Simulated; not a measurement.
A first try at a calculation of the elastic constants of LaN, space group P4/nmm, using the Python package of the program (0.2.0).

`lan_elastic.py`
```python
# -*- coding: utf-8 -*-
import dft
import numpy as np

XC = 'pbesol'
CUTOFF = 450
KMESH = (5, 5, 6)

xtal = (
    dft.Lattice.of((4.458485, 0.0, 0.0), (0.0, 4.458485, 0.0), (0.0, 0.0, 3.756109))
    .atom('La', (0.5, 0.0, 0.26149))
    .atom('La', (0.0, 0.5, 0.73851))
    .atom('N', (0.5, 0.5, 0.0))
    .atom('N', (0.0, 0.0, 0.0))
)

calculation = (
    xtal.calculation()
    .functional(XC)
    .pseudopotentials('paw')
    .basis(CUTOFF)
    .occupations(dft.OccupationsMethod.FIXED)
    .kpoints(*KMESH)
)
out = calculation.elastic('relaxed_ion', amplitude=0.2).run(threads=1, pin='off')
elastic = out.elastic

print(np.array2string(np.round(elastic.c_gpa, 1) + 0.0, suppress_small=True))
print('Voigt stress of the unstrained cell (GPa, tension positive):', np.round(elastic.sigma0_gpa, 3) + 0.0)
print('smallest eigenvalue of C:', round(elastic.stability.min_eigenvalue_gpa, 1), 'GPa; stable:', elastic.stability.stable)
if elastic.stability.min_eigenvalue_gpa > 0:
    m = elastic.moduli
    print(f'K = {m.k_hill_gpa:.1f}, G = {m.g_hill_gpa:.1f}, E = {m.youngs_gpa:.1f} GPa, Poisson ratio {m.poisson:.3f}, K/G = {m.k_hill_gpa / m.g_hill_gpa:.2f}')
```

```console
$ python lan_elastic.py
Traceback (most recent call last):
  File "lan_elastic.py", line 25, in <module>
    out = calculation.elastic('relaxed_ion', amplitude=0.2).run(threads=1, pin='off')
  ...
dft.RefusalError: invalid value for `elastic.amplitude`: must be finite and in (0, 0.1); got 0.2
```
(Library frames cut from the traceback.)

What is wrong, and how is it mended?

The fault: amplitude far too large. Mended:

```diff
--- before
+++ after
@@ -24,3 +24,3 @@
 )
-out = calculation.elastic('relaxed_ion', amplitude=0.2).run(threads=1, pin='off')
+out = calculation.elastic('relaxed_ion').run(threads=1, pin='off')
 elastic = out.elastic
```

The mended script runs so:

Running `python lan_elastic.py` prints:
```text
[[ 56.7 169.4  -2.4   0.    0.    0. ]
 [169.4  56.7  -2.4   0.    0.    0. ]
 [ -1.   -1.   45.8   0.    0.    0. ]
 [  0.    0.    0.   13.1   0.    0. ]
 [  0.    0.    0.    0.   13.1   0. ]
 [  0.    0.    0.    0.    0.  118. ]]
Voigt stress of the unstrained cell (GPa, tension positive): [4.001 4.001 2.568 0.    0.    0.   ]
smallest eigenvalue of C: -112.7 GPa; stable: False
```

Reading the output:
- The cell stands under an uneven stress, so these stress-strain coefficients aren't symmetric, and eigenvalues smaller than that stress decide nothing.
- This cell is a computed structure, which may not be the phase found in nature.
- The constants belong to the cell that was strained; where it wasn't relaxed first it may be under stress.
- It ran for 4.4 min on 1 thread of Intel(R) Xeon(R) Platinum 8488C (Sapphire Rapids), with other jobs on the host, peak memory 0.51 GiB.

(A comment or docstring line of the script was reworded after the run, the code is as it ran; lines on the test bed's own set-up are left out of the output.)
